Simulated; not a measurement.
Crystal: MoS2, a slab with vacuum.

```
Mo S
1.0
     3.18413    0.00000    0.00000
    -1.59206    2.75753    0.00000
     0.00000    0.00000   17.33460
Mo S
1 2
Direct
  0.00000 0.00000 0.00000
  0.33333 0.66667 0.91051
  0.33333 0.66667 0.08949
```

Base run:

- Program: an electronic-structure code
- Functional: PBEsol
- Potentials or basis: all-electron LAPW, non-relativistic
- Cutoff: 242 eV
- Density cutoff: 967 eV
- Basis error allowed: 0.002 eV/atom
- k mesh: 10 × 10 × 2
- Occupations: fermi-dirac, width 0.05 eV
- Spin: no spin polarisation

Its results: band gap on the k mesh 1.72 eV, indirect (least direct gap 1.93 eV); largest force 0.013 eV/Å.

Task: The run is repeated on the same cell with these changes: functional from PBEsol to r2SCAN; potentials or basis from all-electron LAPW, non-relativistic to all-electron LAPW, scalar-relativistic. What comes out?

Result: Band gap on the k mesh 1.82 eV, indirect (least direct gap 2.03 eV); largest force 0.018 eV/Å.

Caveats: relativity is left out, which matters for the heavier elements (some runs).

A k mesh can miss the band edges.

Not every run made on this cell is shown here.

Wall-clock times with 3 atoms in the input: r2SCAN band structure, 34 s on 2 threads of AMD EPYC 7R43 (Zen 3); PBEsol band structure, 42 s on 2 threads of Arm Neoverse V1. This isn't a like-for-like benchmark. The hosts were shared with other jobs. The program was a development build.
